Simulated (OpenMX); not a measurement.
Runs of OpenMX 3.8.5 on TaRu. The structure is orthorhombic, space group Cmmm (No. 65). Conventional cell: a = 3.394 Å, b = 4.805 Å, c = 4.271 Å, α = 90.00°, β = 90.00°, γ = 90.00°. Around Ta (site symmetry mmm) lie 4 Ru at 2.73 Å and 4 Ta at 2.94 Å. Ru (site symmetry mmm) has 4 Ta at 2.73 Å and 4 Ru at 2.94 Å as nearest neighbours. The cell comes from a database or a generator and needn't be the stable form of this composition.

```csv
cell,gap on the mesh (eV),pressure (GPa)
"Cmmm, 17.41 Å³/atom",none,(a)
"Cmmm, 14.83 Å³/atom",none,(b)
"Cmmm, 14.19 Å³/atom",none,41.4
"Cmmm, 15.48 Å³/atom",none,11.0
"Cmmm, 16.12 Å³/atom",none,0.0
"Cmmm, 16.77 Å³/atom",none,-8.9
```

Alike in all rows: task single point; level PBE; potentials or basis OpenMX 2013 PBE set, Ta7.0-s3p2d2f1, Ru7.0-s3p2d2, grid cutoff 400 Ry; no spin polarisation; k mesh 7 × 7 × 5; smearing fermi-dirac 0.05 eV.

Task: Estimate the missing entries.

Result: (a) -16.0; (b) 24.5.

Caveats: the basis of atomic orbitals isn't converged, which shifts pressures, moduli and gaps.

A k mesh can miss the band edges, and the runs leave out spin-orbit coupling on Ru, Ta.

A gap of «none» marks a metal or a gap under the smearing width.

Cost: 6 timed runs behind this (PBE single point; inputs of 2 atoms) took 1.9 to 2.6 min of wall time each (median 2.3 min), on one thread of Arm Neoverse V1. Launch command: `openmx TaRu.dat -nt 1 > TaRu.std`. The hosts were shared with other jobs.
